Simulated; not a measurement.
# Gradients around a point defect in Cu2O with Ag replacing Cu

Defect: Ag replacing Cu, neutral cell, 24 atoms; a supercell of Cu2O (cuprite type, Pn-3m) built from an entry of the Crystallography Open Database (COD), with the ions relaxed around the defect (PBE).

```cif
data_Cu15AgO8
_symmetry_space_group_name_H-M 'R-3m:H'
_symmetry_Int_Tables_number 166
_cell_length_a 12.0491
_cell_length_b 12.0491
_cell_length_c 7.3785
_cell_angle_alpha 90.000
_cell_angle_beta 90.000
_cell_angle_gamma 120.000
loop_
_atom_site_label
_atom_site_type_symbol
_atom_site_symmetry_multiplicity
_atom_site_Wyckoff_symbol
_atom_site_fract_x
_atom_site_fract_y
_atom_site_fract_z
Ag Ag 3 a 0.0000 0.0000 0.0000
Cu2 Cu 9 e 0.6667 0.8333 0.3333
Cu5 Cu 18 h 0.9154 0.0846 0.3454
Cu6 Cu 18 f 0.2479 0.2479 0.0000
O17 O 6 c 0.0000 0.0000 0.7177
O18 O 18 h 0.6705 0.8353 0.0847
```

One atom of each set is listed; the run and its k-mesh use a cell of 24 atoms with edges of 7.38, 7.38, 7.38 Å.

Computed with an electronic-structure code: DFT, PBE, plane waves and PAW, scalar-relativistic, 420 eV cutoff, Γ-centred 3×3×3 k-points, Fermi–Dirac smearing 0.01 eV.

Conventions: |V_zz| ≥ |V_yy| ≥ |V_xx|, η = (V_xx − V_yy)/V_zz, C_Q = eQV_zz/h.

Moments used: Q(17O) = -25.58 mb; Q(63Cu) = -220.0 mb. A dash for C_Q marks nuclei without such a moment.

The last gradient column comes from a run on the pure host: its own cell of 6 atoms at the same lattice, PBE, 8×8×8 k-points, ions relaxed with PBE. Small differences can come from the two k-meshes. Its pressure is 3 GPa.

Question: List the sites by distance from the defect with their parameters.

Answer: The run is not spin-polarised.

```tsv
site	atoms alike	distance (Å)	V_zz (10²¹ V/m²)	η	C_Q (MHz)	V_zz (η) in the pure host
Ag	1	0.00	-13.92	0.00	–	Cu -5.30 (0.00)
O17	2	2.08	-0.88	0.00	0.542	0.00
Cu6	6	2.99	-5.60	0.06	29.8	-5.30 (0.00)
Cu5	6	3.10	-5.84	0.13	31.1	-5.30 (0.00)
O18	6	3.49	-0.34	0.97	0.210	0.00
Cu2	3	4.26	-5.60	0.05	29.8	-5.30 (0.00)
```

Against the pure host, among the host's own atoms, the gradient tensor moves most on Cu5 at 3.10 Å, by 0.99 along its most changed direction (V_zz from -5.30 to -5.84); on Cu2, the farthest listed (4.26 Å), it moves by 0.45.

The impurity has 2 O at 2.08 Å, angle 180°.

The defect repeats with the cell of 24 atoms, so it feels its images. Cu2 lies about as near to a second image as to the first, so V_zz and η there (zeros too) aren't those beside a lone defect. The relaxation keeps the site symmetry -3m of the start, so the impurity can't leave its site, and an angle of 180° at it is imposed, not found; a start off the site could end lower. Semilocal functionals underestimate gradients at Cu(I) with two or three neighbours, in Cu₂O by a fifth to nearly a half. Without spin–orbit coupling (the program notes it for Ag) the gradients can shift by some per cent, and by up to a factor of two as the program warns. With a gap of 0.5 eV on this mesh, small gradients can still move by 0.1 × 10²¹ V/m² or more as the k-mesh gets denser. The cell keeps the host's lattice, and with the defect in it the PBE pressure is 6 GPa. Where η is near 1 the sign of V_zz means little.

The relaxation (5 steps) took 3 min of wall time (3 min of CPU time) and 0.9 GiB at its peak, on 1 thread of Arm Neoverse V1 (aarch64; 8 cores open to the job, memory cap 3.0 GiB, no GPU), a shared host with a load of 0.5 a core.
